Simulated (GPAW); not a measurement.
# SnSe (Fm-3m) in GPAW: further runs, part 2 of 4

GPAW 26.7.0.

### 3 Equation of state, AM05+D4

run.py

```python
import spglib
from ase import Atoms
from ase.calculators.mixing import SumCalculator
from ase.eos import EquationOfState
from ase.io import Trajectory, read
from ase.units import GPa
from dftd4.ase import DFTD4
from gpaw import GPAW, PW, setup_paths

setup_paths.insert(0, '.')

atoms = read('SnSe.cif')
cell, positions, numbers = spglib.find_primitive(
    (atoms.cell[:], atoms.get_scaled_positions(), atoms.numbers), symprec=1e-4)
atoms = Atoms(numbers, cell=cell, scaled_positions=positions, pbc=True)

traj = Trajectory('eos.traj', 'w')
volumes, energies = [], []
for x in [0.94, 0.96, 0.98, 1.0, 1.02, 1.04, 1.06]:
    a = atoms.copy()
    a.set_cell(atoms.cell * x**(1 / 3), scale_atoms=True)
    calc = GPAW(mode=PW(600),
                xc='AM05',
                kpts={'size': (6, 6, 6), 'gamma': True},
                occupations={'name': 'fermi-dirac', 'width': 0.05},
                nbands=19,
                convergence={'density': 1e-05, 'energy': 1e-05},
                maxiter=150,
                txt=f'eos-{x:.2f}.txt')
    a.calc = SumCalculator([calc, DFTD4(method='am05')])
    energies.append(a.get_potential_energy())
    volumes.append(a.get_volume())
    p = -a.get_stress()[:3].mean() / GPa
    calc.write(f'eos-{x:.2f}.gpw')
    traj.write(a)
    print(f'{x:.2f} {volumes[-1]:10.4f} A^3 {energies[-1]:14.6f} eV {p:9.3f} GPa', flush=True)

v0, e0, B = EquationOfState(volumes, energies, eos='birchmurnaghan').fit()
print(f'V0 = {v0:.4f} A^3, E0 = {e0:.6f} eV, B0 = {B / GPa:.2f} GPa')
```

SnSe.cif

```cif
data_SnSe
_cell_length_a 6.02000000
_cell_length_b 6.02000000
_cell_length_c 6.02000000
_cell_angle_alpha 90.00000000
_cell_angle_beta 90.00000000
_cell_angle_gamma 90.00000000
_space_group_name_H-M_alt 'Fm-3m'
_space_group_name_Hall '-F 4 2 3'
_space_group_IT_number 225
loop_
_space_group_symop_operation_xyz
'x,y,z'
'-x,-y,-z'
'-y,x,z'
'y,-x,-z'
'-x,-y,z'
'x,y,-z'
'y,-x,z'
'-y,x,-z'
'x,-y,-z'
'-x,y,z'
'-y,-x,-z'
'y,x,z'
'-x,y,-z'
'x,-y,z'
'y,x,-z'
'-y,-x,z'
'z,x,y'
'-z,-x,-y'
'z,-y,x'
'-z,y,-x'
'z,-x,-y'
'-z,x,y'
'z,y,-x'
'-z,-y,x'
'-z,x,-y'
'z,-x,y'
'-z,-y,-x'
'z,y,x'
'-z,-x,y'
'z,x,-y'
'-z,y,x'
'z,-y,-x'
'y,z,x'
'-y,-z,-x'
'x,z,-y'
'-x,-z,y'
'-y,z,-x'
'y,-z,x'
'-x,z,y'
'x,-z,-y'
'-y,-z,x'
'y,z,-x'
'-x,-z,-y'
'x,z,y'
'y,-z,-x'
'-y,z,x'
'x,-z,y'
'-x,z,-y'
'x,y+1/2,z+1/2'
'-x,-y+1/2,-z+1/2'
'-y,x+1/2,z+1/2'
[... 62 lines left out ...]
'-z+1/2,-x,-y+1/2'
'z+1/2,-y,x+1/2'
'-z+1/2,y,-x+1/2'
'z+1/2,-x,-y+1/2'
'-z+1/2,x,y+1/2'
'z+1/2,y,-x+1/2'
'-z+1/2,-y,x+1/2'
'-z+1/2,x,-y+1/2'
'z+1/2,-x,y+1/2'
'-z+1/2,-y,-x+1/2'
'z+1/2,y,x+1/2'
'-z+1/2,-x,y+1/2'
'z+1/2,x,-y+1/2'
'-z+1/2,y,x+1/2'
'z+1/2,-y,-x+1/2'
'y+1/2,z,x+1/2'
'-y+1/2,-z,-x+1/2'
'x+1/2,z,-y+1/2'
'-x+1/2,-z,y+1/2'
'-y+1/2,z,-x+1/2'
'y+1/2,-z,x+1/2'
'-x+1/2,z,y+1/2'
'x+1/2,-z,-y+1/2'
'-y+1/2,-z,x+1/2'
'y+1/2,z,-x+1/2'
'-x+1/2,-z,-y+1/2'
'x+1/2,z,y+1/2'
'y+1/2,-z,-x+1/2'
'-y+1/2,z,x+1/2'
'x+1/2,-z,y+1/2'
'-x+1/2,z,-y+1/2'
'x+1/2,y+1/2,z'
'-x+1/2,-y+1/2,-z'
'-y+1/2,x+1/2,z'
'y+1/2,-x+1/2,-z'
'-x+1/2,-y+1/2,z'
'x+1/2,y+1/2,-z'
'y+1/2,-x+1/2,z'
'-y+1/2,x+1/2,-z'
'x+1/2,-y+1/2,-z'
'-x+1/2,y+1/2,z'
'-y+1/2,-x+1/2,-z'
'y+1/2,x+1/2,z'
'-x+1/2,y+1/2,-z'
'x+1/2,-y+1/2,z'
'y+1/2,x+1/2,-z'
'-y+1/2,-x+1/2,z'
'z+1/2,x+1/2,y'
'-z+1/2,-x+1/2,-y'
'z+1/2,-y+1/2,x'
'-z+1/2,y+1/2,-x'
'z+1/2,-x+1/2,-y'
'-z+1/2,x+1/2,y'
'z+1/2,y+1/2,-x'
'-z+1/2,-y+1/2,x'
'-z+1/2,x+1/2,-y'
'z+1/2,-x+1/2,y'
'-z+1/2,-y+1/2,-x'
'z+1/2,y+1/2,x'
'-z+1/2,-x+1/2,y'
'z+1/2,x+1/2,-y'
'-z+1/2,y+1/2,x'
'z+1/2,-y+1/2,-x'
'y+1/2,z+1/2,x'
'-y+1/2,-z+1/2,-x'
'x+1/2,z+1/2,-y'
'-x+1/2,-z+1/2,y'
'-y+1/2,z+1/2,-x'
'y+1/2,-z+1/2,x'
'-x+1/2,z+1/2,y'
'x+1/2,-z+1/2,-y'
'-y+1/2,-z+1/2,x'
'y+1/2,z+1/2,-x'
'-x+1/2,-z+1/2,-y'
'x+1/2,z+1/2,y'
'y+1/2,-z+1/2,-x'
'-y+1/2,z+1/2,x'
'x+1/2,-z+1/2,y'
'-x+1/2,z+1/2,-y'
loop_
_atom_site_label
_atom_site_type_symbol
_atom_site_symmetry_multiplicity
_atom_site_Wyckoff_symbol
_atom_site_fract_x
_atom_site_fract_y
_atom_site_fract_z
_atom_site_occupancy
Sn1 Sn 4 a 0.0000000000 0.0000000000 0.0000000000 1
Se1 Se 4 b 0.5000000000 0.0000000000 0.0000000000 1
```

Potentials or basis: PAW data sets generated in the run's folder for this functional, pw.

The run is started by

```bash
$ gpaw-setup -f AM05 Se Sn
$ OMP_NUM_THREADS=1 python run.py
```

Wall time 52 s (1 thread of AMD EPYC 7R43 (Zen 3), shared host); peak memory 0.25 GiB.

The run converged. Its results:

```
Equilibrium volume : 25.69 Å³/atom (rough: see the caveat)
Bulk modulus       : 88 GPa (rough)
```

Energy against volume, from the lowest point:
```
volume (Å³/atom)  energy (meV/atom)
          25.635               0.00
          26.180               2.84
          26.725               9.31
          27.271              18.97
          27.816              31.01
          28.362              43.86
          28.907              55.03
```

Caveat: the fit is doubtful: noisy points or a state that changes with volume; the minimum lies near or beyond the end of the volumes run.

### 4 Equation of state, PBE

run.py

```python
from ase import Atoms
from ase.eos import EquationOfState
from ase.io import Trajectory
from ase.units import GPa
from gpaw import GPAW, PW

atoms = Atoms(['Sn', 'Se'],
              cell=[[0.0, 3.01, 3.01],
                    [3.01, 0.0, 3.01],
                    [3.01, 3.01, 0.0]],
              scaled_positions=[[0.0, 0.0, 0.0],
                                [0.5, 0.5, 0.5]],
              pbc=True)

traj = Trajectory('eos.traj', 'w')
volumes, energies = [], []
for x in [0.94, 0.96, 0.98, 1.0, 1.02, 1.04, 1.06]:
    a = atoms.copy()
    a.set_cell(atoms.cell * x**(1 / 3), scale_atoms=True)
    calc = GPAW(mode=PW(600),
                xc='PBE',
                kpts={'size': (6, 6, 6), 'gamma': True},
                occupations={'name': 'fermi-dirac', 'width': 0.05},
                nbands=19,
                convergence={'density': 1e-05, 'energy': 1e-05},
                maxiter=150,
                txt=f'eos-{x:.2f}.txt')
    a.calc = calc
    energies.append(a.get_potential_energy(force_consistent=True))
    volumes.append(a.get_volume())
    p = -a.get_stress()[:3].mean() / GPa
    calc.write(f'eos-{x:.2f}.gpw')
    traj.write(a)
    print(f'{x:.2f} {volumes[-1]:10.4f} A^3 {energies[-1]:14.6f} eV {p:9.3f} GPa', flush=True)

v0, e0, B = EquationOfState(volumes, energies, eos='birchmurnaghan').fit()
print(f'V0 = {v0:.4f} A^3, E0 = {e0:.6f} eV, B0 = {B / GPa:.2f} GPa')
```

Potentials or basis: GPAW PAW data sets (gpaw-data 1.2.1), pw.

The run is started by

```bash
$ OMP_NUM_THREADS=1 python run.py
```

The program printed:

```text
__  _  _
 | _ |_)|_||  |
 |__||  | ||/\| - 26.7.0

Input parameters:
  mode=PW(ecut=600.0),
  convergence={'density': 1e-05, 'energy': 1e-05},
  kpts=MonkhorstPack(size=(6, 6, 6), gamma=True),
  maxiter=150,
  nbands=19,
  occupations=Occupations(name='fermi-dirac', width=0.05),
  xc=XC(name='PBE')

Diagonalizing LCAO Hamiltonian
Converting LCAO to pw mode

                Se

       Sn

Atoms  # Å, Bohr magnetons
|   | symbol |        x |        y |        z |    initial magnetic moments |
|---|--------|----------|----------|----------|-----------------------------|
| 0 |     Sn | 0.000000 | 0.000000 | 0.000000 | ( 0.0000,  0.0000,  0.0000) |
| 1 |     Se | 2.969319 | 2.969319 | 2.969319 | ( 0.0000,  0.0000,  0.0000) |

Unit cell  # Å
| periodic |        x |        y |        z |  lengths |    angles |
|----------|----------|----------|----------|----------|-----------|
|      yes | 0.000000 | 2.969319 | 2.969319 | 4.199252 | 60.000000 |
|      yes | 2.969319 | 0.000000 | 2.969319 | 4.199252 | 60.000000 |
|      yes | 2.969319 | 2.969319 | 0.000000 | 4.199252 | 60.000000 |

Number of symmetries: 48
Symmetry operations  # r_c * U_cc + t_c -> r_c
|    | kind |            matrix            |
|----|------|------------------------------|
|  0 |  σ   |  1, 0, 0,  1, 0,-1,  1,-1, 0 |
|  1 |  C2  |  1, 0, 0,  1,-1, 0,  1, 0,-1 |
|  2 |  E   |  1, 0, 0,  0, 1, 0,  0, 0, 1 |
|  3 |  σ   |  1, 0, 0,  0, 0, 1,  0, 1, 0 |
|  4 |  C4  |  1, 0,-1,  1, 0, 0,  1,-1, 0 |
|  5 |  S6  |  1, 0,-1,  1,-1, 0,  1, 0, 0 |
|  6 |  σ   |  1, 0,-1,  0, 1,-1,  0, 0,-1 |
[... 161 lines left out ...]
poisson solver:
  ecut: 4800.0  # eV

xc functional:
  name: PBE with 2 nearest neighbor stencil

convergence criteria:
- Maximum integral of absolute [dens]ity change: 1e-05 electrons / valence electron
- Maximum [total energy] change in last 3 cyles: 1e-05 eV / valence electron
- Maximum integral of absolute [eigenst]ate change: 4e-08 eV^2 / valence electron
maximum number of iterations: 150

SCF iterations
|iter     | |      energy | eigst |  dens |
|---------|-|-------------|-------|-------|
|iter:   1| |   -8.527911 | -0.22 |       |
|iter:   2| |   -8.499388 | -2.44 | -1.35 |
|iter:   3| |   -8.404152 | -2.43 | -1.40 |
|iter:   4| |   -8.405733 | -4.03 | -2.01 |
|iter:   5| |   -8.406211 | -4.61 | -2.43 |
|iter:   6| |   -8.406219 | -6.08 | -3.35 |
|iter:   7| |   -8.406220c| -7.08 | -3.90 |
|iter:   8| |   -8.406220c| -7.52c| -4.68 |
|iter:   9| |   -8.406220c| -8.06c| -5.50c|

Converged in 9 steps
Energy contributions relative to reference atoms: (reference = -234114.225438)

Energy contributions:
  Kinetic:          15.061386
  Coulomb:         -14.940950
  Zero:             -0.029258
  External:          0.000000
  Xc:               -8.497392
  Entropy:          -0.000014
  Spinorbit:         0.000000
  ----------------------------
  Free energy:      -8.406227
  Extrapolated:     -8.406220

dipole moment: (-20.141986, -20.141986, -20.141986)  # |e|*Ang

Fermi level: 6.887
Eigenvalues  # (at kpt = [0.000, 0.000, 0.000])
| band index |      eig [eV] | occ [0-2] |
|------------|---------------|-----------|
|          0 |       -15.052 |     2.000 |
|        ... |               |           |
|          2 |       -15.050 |     2.000 |
|          3 |       -15.050 |     2.000 |
|          4 |       -15.050 |     2.000 |
|          5 |        -7.619 |     2.000 |
|          6 |         1.621 |     2.000 |
|          7 |         4.213 |     2.000 |
[... 9 lines left out ...]
|         17 |        14.746 |     0.000 |
|         18 |        14.746 |     0.000 |

Gap: 0.778 eV
Transition (v -> c):
  (s=0, k=15, n=9, [0.50, 0.50, 0.50]) -> (s=0, k=15, n=10, [0.50, 0.50, 0.50])
No difference between direct/indirect transitions

Stress tensor  # eV/Ang^3
|         x |         y |         z |
|-----------|-----------|-----------|
| -0.016971 |  0.000000 |  0.000000 |
|  0.000000 | -0.016971 |  0.000000 |
|  0.000000 |  0.000000 | -0.016971 |

# Writing to eos-0.96.gpw (mode='')
```

eos-0.94.txt:

```text
SCF iterations
|iter     | |      energy | eigst |  dens |
|---------|-|-------------|-------|-------|
|iter:   1| |   -8.495381 | -0.16 |       |
|iter:   2| |   -8.469623 | -2.41 | -1.36 |
|iter:   3| |   -8.381183 | -2.46 | -1.41 |
|iter:   4| |   -8.382671 | -4.01 | -2.02 |
|iter:   5| |   -8.383116 | -4.61 | -2.46 |
[... 43 lines left out ...]
|         17 |        15.026 |     0.000 |
|         18 |        15.026 |     0.000 |

Gap: 0.881 eV
Transition (v -> c):
  (s=0, k=15, n=9, [0.50, 0.50, 0.50]) -> (s=0, k=15, n=10, [0.50, 0.50, 0.50])
No difference between direct/indirect transitions

Stress tensor  # eV/Ang^3
|         x |         y |         z |
|-----------|-----------|-----------|
| -0.025336 | -0.000000 |  0.000000 |
| -0.000000 | -0.025336 |  0.000000 |
|  0.000000 |  0.000000 | -0.025336 |

# Writing to eos-0.94.gpw (mode='')
```

Wall time 45 s (1 thread of AMD EPYC 7R43 (Zen 3), shared host); peak memory 0.26 GiB.

Results:

```
Equilibrium volume                      : 27.52 Å³/atom
Bulk modulus                            : 49 GPa
Pressure derivative of the bulk modulus : 4.4
```

Energy against volume, from the lowest point:
```csv
volume (Å³/atom),energy (meV/atom)
25.635,22.10
26.180,10.55
26.725,3.33
27.271,0.00
27.816,0.16
28.362,3.45
28.907,9.55
```

PBE usually gives volumes a little too large and moduli too small. Zero-point motion and thermal expansion aren't in these numbers.

[end of part 2 of 4]
